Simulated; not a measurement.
## LiH: the effect of functional

LiH:

```
Li H
1.0
     0.00000    2.00922    2.00922
     2.00922    0.00000    2.00922
     2.00922    2.00922    0.00000
Li H
1 1
Direct
  0.00000 0.00000 0.00000
  0.50000 0.50000 0.50000
```

The cell isn't the ideal one: volume scaled by 0.96.

Alike in all runs:

* Program: an electronic-structure code
* Task: single point
* Potentials or basis: all-electron LAPW, scalar-relativistic
* Basis error allowed: 0.001 eV/atom
* k mesh: 11 × 11 × 11
* Occupations: fermi-dirac, width 0.05 eV
* Spin: no spin polarisation

**Question.** One run gave: gap on the mesh 2.82 eV; pressure -2.9 GPa. Which functional did it use?
A. LDA
B. r2SCAN
C. PBEsol

**Answer.** A.

| functional | cutoff | gap on the mesh (eV) | pressure (GPa) |
| --- | --- | --- | --- |
| LDA | 179 eV (chosen from the basis error) | 2.82 | -2.9 |
| PBEsol | 180 eV (chosen from the basis error) | 2.95 | -1.1 |
| r2SCAN | 181 eV (chosen from the basis error) | 3.84 | -0.3 |

Caveats: an odd mesh through Γ misses points on the zone boundary, where band edges often lie.

Runs at the PBE level aren't shown here.

Wall-clock times with 2 atoms in the input: LDA single point, 1.5 s; PBEsol single point, 1.6 s; r2SCAN single point, 2.2 s. They ran on one thread of Arm Neoverse V1. Each time covers all that its run computed. The hosts were shared, and the program was a development build.
